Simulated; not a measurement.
Fe (Im-3m), DFT, LDA, PAW with the program's default frozen-core files, scalar-relativistic.

Command: `dft run input.yaml --threads 2 --pin off --max-ram 5120MiB --backend cpu --events-out ev --progress --plain --runs-dir out`

```yaml
crystal:
  lattice:
    - [-1.443, 1.443, 1.443]
    - [1.443, -1.443, 1.443]
    - [1.443, 1.443, -1.443]
  atoms:
    - { symbol: Fe, position: [0.0, 0.0, 0.0], spin: 2.3, spin_axis: [0.0, 0.0, 1.0] }
magnetization:
  noncollinear: true
  spin_spiral: { q: [0.1666666667, -0.1666666667, 0.1666666667] }
kpoints:
  mp_grid: { grid: [12, 12, 12] }
scf:
  occupations: { method: fermi_dirac, width: 0.05 }
  max_iter: 50
  lower_state_search: "off"
hamiltonian:
  xc: lda
  pseudopotentials: { kind: paw }
output:
  eigenvalues: false
```

Problem. How does this run end?

Solution. The input was rejected before any iteration. Moments along the rotation axis don't turn, so there is no spiral.
```
Error: inconsistent input (magnetization.spin_spiral, crystal.atoms[].spin_axis): no atom starts with a moment across z, which is what a spiral turns (a moment without a spin_axis starts along z); type a spin_axis across z, or at a slant to it for a cone
```

Time and hardware: the run behind this lasted 0.03 s of wall time on 2 threads of Arm Neoverse V2, with a peak memory of 0.05 GiB. The host was shared, so the time is rough. The program was a development build.
